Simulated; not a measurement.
**Hf₂Pd, settings compared**

Run with:

```bash
dft run input.yaml --threads 1 --pin off --max-ram 2560MiB --backend cpu --events-out ev --progress --plain --runs-dir out
```

The input file (plane waves):

```yaml
crystal:
  lattice:
    - [0.0, 3.28345, 0.0]
    - [3.28345, 0.0, 0.0]
    - [1.641725, 1.641725, -5.585703]
  atoms:
    - { symbol: Pd, position: [0.0, 0.0, 0.0] }
    - { symbol: Hf, position: [0.33, 0.33, 0.34] }
    - { symbol: Hf, position: [0.67, 0.67, 0.66] }
  symmetry: { tolerance: 0.0003 }
kpoints:
  mp_grid: { grid: [6, 6, 6], shift: [0, 0, 0] }
magnetization:
  spin_polarized: false
scf:
  occupations: { method: fermi_dirac }
hamiltonian:
  pseudopotentials: { kind: paw }
  xc: r2scan
basis:
  ecutwfc: 500
output:
  forces: true
  stress: true
  eigenvalues: true
relax:
  max_steps: 40
  cell: {}
```

Origin of the cell: a database entry, scaled a little.

The smearing width isn't typed, so it takes its default of 0.1 eV.

Output of this run (shortened):

```
SCF iter   1: F=—  HF=-38453.041792 eV  Δρ=1.10e-2  dr2=7.43e-2  dr2_τ=4.84e-2
SCF iter   2: F=—  HF=-38453.081085 eV  Δρ=5.25e-3  dr2=1.45e-2  dr2_τ=2.88e-3  defer=4
SCF iter   3: F=—  HF=-38453.080373 eV  Δρ=3.84e-3  dr2=8.71e-3  dr2_τ=3.28e-4  defer=4
SCF iter   4: F=—  HF=-38453.081711 eV  Δρ=1.19e-3  dr2=1.60e-3  dr2_τ=6.29e-5  defer=4
SCF iter   5: F=—  HF=-38453.081759 eV  Δρ=3.59e-4  dr2=2.08e-4  dr2_τ=6.19e-6  defer=4
SCF iter   6: F=—  HF=-38453.081781 eV  Δρ=3.33e-4  dr2=1.31e-4  dr2_τ=6.98e-6  defer=4
SCF iter   7: F=—  HF=-38453.081775 eV  Δρ=8.49e-5  dr2=6.17e-6  dr2_τ=1.98e-7  defer=4
SCF iter   8: F=—  HF=-38453.081791 eV  Δρ=2.06e-5  dr2=2.74e-7  dr2_τ=1.78e-8  defer=4
SCF iter   9: F=-38453.081791 eV  HF=-38453.081791 eV  Δρ=7.68e-6  dr2=6.48e-8  dr2_τ=2.65e-9
relax step   1: F+E_penalty+E_count = -38453.081791 eV  Δ(F+E_penalty+E_count) = +0.000e0 eV  max|allowed force component| = 2.441e0 eV/Å  Δτ_max = 0.0000 Å  P = -3.368 GPa  Ω = 60.220 Å³  (9 […]
relax step   2: F+E_penalty+E_count = -38453.388981 eV  Δ(F+E_penalty+E_count) = -3.072e-1 eV  max|allowed force component| = 1.092e0 eV/Å  Δτ_max = 0.1952 Å  P = -1.149 GPa  Ω = 58.731 Å³  e […]
relax step   3: F+E_penalty+E_count = -38453.454942 eV  Δ(F+E_penalty+E_count) = -6.596e-2 eV  max|allowed force component| = 2.227e-2 eV/Å  Δτ_max = 0.0591 Å  P = -0.871 GPa  Ω = 58.397 Å³ […]
relax step   4: F+E_penalty+E_count = -38453.456196 eV  Δ(F+E_penalty+E_count) = -1.254e-3 eV  max|allowed force component| = 6.680e-3 eV/Å  Δτ_max = 0.0006 Å  P = -0.005 GPa  Ω = 58.039 Å³ […]
relax step   5: F+E_penalty+E_count = -38453.456255 eV  Δ(F+E_penalty+E_count) = -5.878e-5 eV  max|allowed force component| = 9.194e-4 eV/Å  Δτ_max = 0.0003 Å  P = +0.011 GPa  Ω = 58.027 Å³ […]
relax step   6: F+E_penalty+E_count = -38453.455152 eV  Δ(F+E_penalty+E_count) = +1.103e-3 eV  max|allowed force component| = 6.360e-4 eV/Å  Δτ_max = 0.0000 Å  P = -0.001 GPa  Ω = 58.027 Å³  stress off target by 5.85e-2 GPa […]
relax step   7: F+E_penalty+E_count = -38453.455174 eV  Δ(F+E_penalty+E_count) = -2.112e-5 eV  max|allowed force component| = 3.118e-4 eV/Å  Δτ_max = 0.0001 Å  P = +0.002 GPa  Ω = 58.019 Å³ […]
relax step   8: F+E_penalty+E_count = -38453.455155 eV  Δ(F+E_penalty+E_count) = +1.896e-5 eV  max|allowed force component| = 2.754e-4 eV/Å  Δτ_max = 0.0000 Å  P = +0.002 GPa  Ω = 58.019 Å³  stress off target by 2.51e-3 GPa […]
SCF 8 converged in 5 iterations: F = -38453.455155 eV  dr2 = 1.36e-11
basis re-selected at this cell: Δ(F+E_penalty+E_count) = +1.896e-5 eV, ΔP = -0.000 GPa vs the last step (what re-selecting the basis moved, of the pressure what is left beyond the Pulay corre […]
SCF converged after 5 iterations
Free energy (F): -38453.455155 eV
Harris-Foulkes:  -38453.455155 eV  (|F-HF|=2.91e-11)
Internal energy: -38453.392904 eV  (E = F + TS)
E sigma→0 (E₀):  -38453.424029 eV
Entropy (-TS):   -0.062251 eV (-20.750 meV/atom)
Fermi energy:    20.462882 eV
--- Per-component energies (eV) ---
  E_band       = -82.898032
  E_kinetic    = 1364.124912
  E_local      = -11699.935853  (includes V_loc(G=0)·N_el)
  E_nonlocal   = -2282.095692
  E_hartree    = 5407.753104
  E_xc         = -728.211866
  E_vxc        = -821.769078  (∫ρ·V_xc dr)
  E_paw        = -17675.630944  (= ΣΔE_a)
  E_vpaw       = 2494.537078  (= ΣTr[D̂ρ^β])
  E_aug_tail   = 0.000105  (compensation charges beyond the density's cutoff)
  E_vtau       = 46.734314  (kinetic-family band-sum trace: ∫τ·v_τ [+ j·A + Jᵃ·Aᵃ] dr)
  E_ewald      = -12839.587627
  E_core_change = 0.190957  (= ΣΔE_core)
  E_smearing   = -0.062251  (= −TS)
  Σ components = -38453.455155   (vs F -38453.455155, Δ=0.00e0)
--- Forces (eV/Å), atoms counted from 1 ---
  atom   1  Pd     0.000000     0.000000     0.000000
  atom   2  Hf    -0.000000     0.000000    -0.000275
  atom   3  Hf     0.000000     0.000000     0.000275
  max |Σ_I F_I| component: 2.06e-18 eV/Å
--- Stress (GPa, compression-positive) ---
        0.002513      -0.000000      -0.000000
       -0.000000       0.002513       0.000000
       -0.000000       0.000000       0.000437
  P = ⅓ Tr σ = 0.0018 GPa (0.018 kbar)
--- Relaxed structure (6 steps of the walk, 6 accepted, 2 SCFs on fresh bases) ---
  F+E_penalty+E_count = -38453.455155 eV   max|allowed force component| = 2.754e-4 eV/Å   (the final SCF, on the basis selected at the relaxed cell)
  cell:  # Å, volume = 58.0193 Å³
    - [0.0, 3.253693, 0.0]
    - [3.253693, 0.0, 0.0]
    - [1.626846, 1.626846, -5.480491]
  atoms:
    - { symbol: Pd, position: [0.0, 0.0, 0.0] }
    - { symbol: Hf, position: [0.342253, 0.342253, 0.315494] }
    - { symbol: Hf, position: [0.657747, 0.657747, 0.684506] }
```

The same input was run again with these changes:

1. `basis.xc_grid` default → 4; `basis.ecutwfc` 500 → "29.4 Ry"; `scf.occupations.width` default → 0.1
2. `magnetization` { spin_polarized: false } → { spin_polarized: true } (starts: ferro); `scf.occupations.method` fermi_dirac → tetrahedron_uncorrected; typed moments: Pd1 3, Hf2 1, Hf3 1
3. `hamiltonian.xc` r2scan → rpbe; `magnetization` { spin_polarized: false } → { spin_polarized: true } (starts: random); `kpoints.mp_grid.grid` [6, 6, 6] → [3, 3, 3]; typed moments: Pd1 -2, Hf2 1, Hf3 -2
4. `accuracy` default → high; `basis.ecutwfc` 500 → "40.4 Ry"

```json
{"run": "base", "end": "converged", "SCF iterations": "61", "volume (Å³/atom)": "19.34", "max force component (eV/Å)": "0.000", "moment (μB)": "–", "ΔE(σ→0) (meV/atom)": "0"}
{"run": "1", "end": "converged", "SCF iterations": "47", "volume (Å³/atom)": "19.34", "max force component (eV/Å)": "0.001", "moment (μB)": "–", "ΔE(σ→0) (meV/atom)": "4.21"}
{"run": "2", "end": "converged", "SCF iterations": "89", "volume (Å³/atom)": "19.33", "max force component (eV/Å)": "0.000", "moment (μB)": "0.00", "ΔE(σ→0) (meV/atom)": "32.38"}
{"run": "3", "end": "converged", "SCF iterations": "83", "volume (Å³/atom)": "20.17", "max force component (eV/Å)": "0.001", "moment (μB)": "0.00", "ΔE(σ→0) (meV/atom)": "–"}
{"run": "4", "end": "converged", "SCF iterations": "49", "volume (Å³/atom)": "19.34", "max force component (eV/Å)": "0.001", "moment (μB)": "–", "ΔE(σ→0) (meV/atom)": "-1.17"}
```

Energies are compared only where functional, datasets, charge and starting cell are the same.

Not properties of the system: run 3 (too coarse or loose: `kpoints.mp_grid.grid` = [3, 3, 3]).

Caveats of the base run: no moments, though an odd count or open d shells may carry them; no spin-orbit coupling, though heavy elements are present; the database entry stands far from equilibrium and may be faulty; the k mesh is coarse if the cell is a metal; the relaxation held the start's symmetry, so the end may be a saddle point.

Run 1: the cutoff lies below the datasets' advice.
Run 2: a starting moment was lost; forces and stress under tetrahedra may miss the slope of the energy.
Run 3: a starting moment was lost; forces of this functional can be a tenth off on datasets made under PBE.

Time of the base run: 84 s of wall time on 1 CPU thread(s) of a shared host, from the program's own first density.
